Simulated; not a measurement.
Runs of the program on GaGeTe. Symmetry: R-3m, No. 166, trigonal system. The conventional cell has a = 4.072 Å, b = 4.072 Å, c = 36.015 Å, α = 90.00°, β = 90.00°, γ = 120.00°. Te (site symmetry 3m) has 3 Ga at 2.67 Å as nearest neighbours. Ge (site symmetry 3m) has 1 Ga at 2.44 Å and 3 Ge at 2.48 Å as nearest neighbours. Around Ga (site symmetry 3m) lie 1 Ge at 2.44 Å and 3 Te at 2.67 Å. The cell is a database's computed one.

```tsv
task	level	cell	cutoff (eV)	basis error allowed	gap on the mesh (eV)	pressure (GPa)	largest force (eV/Å)
band structure	PBEsol	as given	299	0.002 eV/atom	0.22	-0.6	0.03
single point	PBEsol	as given	324	0.001 eV/atom	0.22	-0.6	0.03
band structure	r2SCAN	as given	299	0.002 eV/atom	0.60	-0.1	(a)
single point	PBEsol	atoms moved at random, drawn with an rms of 0.05 Å	323	0.001 eV/atom	0.09	-0.4	0.36
```

Alike in all rows: potentials or basis all-electron LAPW, scalar-relativistic; no spin polarisation; k mesh 8 × 8 × 8; smearing fermi-dirac 0.05 eV.

**Question.** Fill in the values left out.

**Answer.** (a) 0.01.

Caveats: spin-orbit coupling is left out, which moves the levels of the heavy elements.

A k mesh can miss the band edges, and the runs leave out spin-orbit coupling on Ga, Ge, Te.

Wall times with 6 atoms in the input: PBEsol band structure, 21 s on 4 threads of AMD EPYC 9R45 (Zen 5); r2SCAN band structure, 23 s on 4 threads of AMD EPYC 9R45 (Zen 5); PBEsol single point (2 runs), 55 s to 6.9 min each on 4 threads of Intel Xeon Platinum 8375C (Ice Lake). Each time covers all that its run computed. The hosts were shared, so the times are rough. The program was a development build.
